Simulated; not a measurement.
A sound run on Fe (Im-3m), parallel moments (DFT, r2SCAN, all-electron LAPW, scalar-relativistic):

```yaml
crystal:
  lattice:
    - [2.886, 0.0, 0.0]
    - [0.0, 2.886, 0.0]
    - [1.443, 1.443, 4.329]
  atoms:
    - { symbol: Fe, position: [0.0, 0.0, 0.0], spin: 3.0 }
    - { symbol: Fe, position: [0.3333333333, 0.3333333333, 0.3333333333], spin: 3.0 }
    - { symbol: Fe, position: [0.6666666667, 0.6666666667, 0.6666666667], spin: 3.0 }
magnetization:
  spin_polarized: true
kpoints:
  mp_grid: { grid: [10, 10, 10] }
scf:
  occupations: { method: fermi_dirac, width: 0.05 }
  lower_state_search: "off"
hamiltonian:
  xc: r2scan
  pseudopotentials: { kind: all_electron, lapw: { basis_error: 0.0005 } }
output:
  forces: true
  stress: true
  eigenvalues: true
  populations: true
```

It converged in 16 iterations. Site moments (μB): Fe1 2.80, Fe2 2.80, Fe3 2.80. Cell moment 7.99 μB. Pressure -3.64 GPa.

The input is then changed, output keys apart:

```diff
-  mp_grid: { grid: [10, 10, 10] }
+  mp_grid: { grid: [12, 12, 12] }
```

Problem. What does the program do with it?

Solution. The calculation finished and met its thresholds. Free energy -103921.5442 eV against -103921.5395 eV, cell moment 8.03 μB, pressure -3.26 GPa.
```
Fe: projections on atomic orbitals take those of the free atom 1s2 2s2 2p6 3s2 3p6 3d6 4s2, of charge +0.00 (hamiltonian.pseudopotentials.projection_atoms)
LAPW: plane waves up to 9.251 Å⁻¹, error target 5.0e-4 eV per atom; small_component_spin mean_spin; Fe in spheres of 1.250 Å, 16 of its electrons in bands, Dirac shells [] (how accurate: hamiltonian.pseudopotentials.lapw.basis_error, Limitations)
Engine: dft
Pseudopotentials: kind: all_electron
Pseudopotential: Fe, LAPW, valence charge 16, lapw/all_electron/scalar/gaussian/Fe, Koelling and Harmon's equation, gaussian nucleus
Functional definition: r2SCAN
  parameter k0 = 0.174
  parameter k1 = 0.065
  parameter a1 = 4.9479
  exchange = r2scan_x(k0 = k0, k1 = k1, a1 = a1)
  correlation = r2scan_c
Crystal: 3 atoms, lattice volume = 36.056 Å³
Basis set: ecut = 326.02993266960686 eV, 489 PW (Γ), exchange–correlation at level 3
Bands: 35, of which v1, the nominal top of the filled ones, is band 24 counted from 1 (23 counted from 0)
Symmetry: 48 space group operations
Space group: Im-3m (ITA 229), of the structure as read, at distance tolerance 3.3e-5 Å
Magnetic group: BNS 229.140 (UNI 1642), of the structure as read, at distance tolerance 3.3e-5 Å
[...]
  max |Σ_I F_I| component: 4.50e-28 eV/Å
--- Stress (GPa, compression-positive) ---
       -3.156827       0.000000       0.000000
        0.000000      -3.156827      -0.000000
        0.000000      -0.000000      -3.470905
  P = ⅓ Tr σ = -3.2615 GPa (-32.615 kbar)
--- Band table (eV; the first three rows and the last of 326) ---
  k-point 0 ↑: bands = ["-74.7639", "-74.6813", "-74.6813", "-39.4751", "-39.4751", "-39.4346", "-39.4346", "-39.4346", "-39.4346", "-39.2540", "-39.2536", "-39.2536", "8.9510", "12.8202", "12.8202", "12.9892", "12.9892", "14.3629", "14.3629", "14.3636", "15.4414", "15.4414", "15.4414", "15.4414", "15.4996", "15.5003", "16.0134", "16.0134", "19.8424", "19.8424", "30.5961", "30.5961", "30.5961", "30.5961", "33.4945"]
  k-point 1 ↑: bands = ["-74.7630", "-74.6892", "-74.6743", "-39.4844", "-39.4625", "-39.4526", "-39.4526", "-39.4148", "-39.4148", "-39.2574", "-39.2554", "-39.2554", "9.0145", "12.6963", "12.7525", "12.8743", "13.2524", "14.3631", "14.3631", "14.3798", "15.2007", "15.2007", "15.4746", "15.5102", "15.6994", "15.6994", "15.8348", "16.1758", "18.6634", "21.1595", "29.6236", "29.6236", "31.6673", "31.6673", "33.2339"]
  k-point 2 ↑: bands = ["-74.7603", "-74.6978", "-74.6684", "-39.4908", "-39.4683", "-39.4683", "-39.4463", "-39.3939", "-39.3939", "-39.2674", "-39.2606", "-39.2606", "9.2031", "12.5443", "12.5492", "12.8073", "13.5342", "14.3648", "14.3648", "14.4279", "14.9873", "14.9873", "15.4001", "15.5393", "15.6456", "15.9598", "15.9598", "16.3167", "17.6710", "22.5692", "28.7709", "28.7709", "32.8194", "32.8194", "33.0314"]
  k-point 162 ↓: bands = ["-70.3109", "-70.3109", "-70.3070", "-35.2749", "-35.2749", "-35.0916", "-35.0899", "-35.0899", "-35.0407", "-35.0407", "-34.9130", "-34.9130", "14.3858", "14.3858", "15.8603", "15.8603", "15.8603", "16.2789", "16.2789", "16.7886", "16.7886", "19.9774", "19.9774", "20.3557", "20.3557", "20.3925", "20.3950", "21.8550", "21.8550", "26.3905", "26.3905", "26.9008", "26.9016", …
--- Löwdin populations: 3 sites ---
  site symbol       q [e]    m [muB]
     0     Fe     25.7317     2.8416
     1     Fe     25.7317     2.8416
     2     Fe     25.7317     2.8416
  spilling = 0.010318 (of n_electrons = 78.000000)
```

Of two timed runs behind this (inputs of 3 atoms), the shorter took 1.7 min of wall time and the longer 2.6 min, on 2 threads of Arm Neoverse V1. Launch command: `dft run input.yaml --threads 2 --pin off --max-ram 6144MiB --backend cpu --events-out ev --progress --plain --runs-dir out`. The hosts were shared, and the program was a development build.
